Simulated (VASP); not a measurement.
ZnCdSe2, 4 atoms in the cell. Symmetry: P-4m2, No. 115, tetragonal system. Conventional cell: a = 4.150 Å, b = 4.150 Å, c = 5.962 Å, α = 90.00°, β = 90.00°, γ = 90.00°. Around Cd (site symmetry -4m2) lie 4 Se at 2.64 Å. Se (site symmetry 2mm) is surrounded by 2 Zn at 2.47 Å and 2 Cd at 2.64 Å. Zn (site symmetry -4m2) is surrounded by 4 Se at 2.47 Å. The cell comes from a database or a generator and needn't be the stable form of this composition.

* Program: VASP 6.6.1
* Task: band structure
* Functional: PBE
* Potentials or basis: VASP PAW PBE potentials, release 64 (Cd_sv_GW, Se_GW, Zn_sv_GW)
* Cutoff: 600 eV
* k mesh: 5 × 5 × 4
* Occupations: fermi-dirac, width 0.05 eV
* Spin: no spin polarisation
* Further INCAR settings: ALGO = Normal; EDIFF = 1e-06

Potentials or basis: VASP PAW PBE potentials, release 64 (Cd_sv_GW, Se_GW, Zn_sv_GW).

Command:

```console
$ cat potpaw_PBE.64/Cd_sv_GW/POTCAR potpaw_PBE.64/Se_GW/POTCAR potpaw_PBE.64/Zn_sv_GW/POTCAR > POTCAR
$ cp INCAR.step1 INCAR
$ cp KPOINTS.step1 KPOINTS
$ mpirun -np 1 vasp_std > vasp.out
$ cp INCAR.step2 INCAR
$ cp KPOINTS.step2 KPOINTS
$ mpirun -np 1 vasp_std > vasp.out
```

Hardware: 1 thread of AMD EPYC 7R13 Processor (Zen 3), with other jobs on the host.

Question: Estimate the wall time of this run.

Answer: Run time: 14 min on 1 thread of AMD EPYC 7R13 Processor (Zen 3) (shared host), peak memory 0.94 GiB. Counts: scf iterations 10, k points 180.
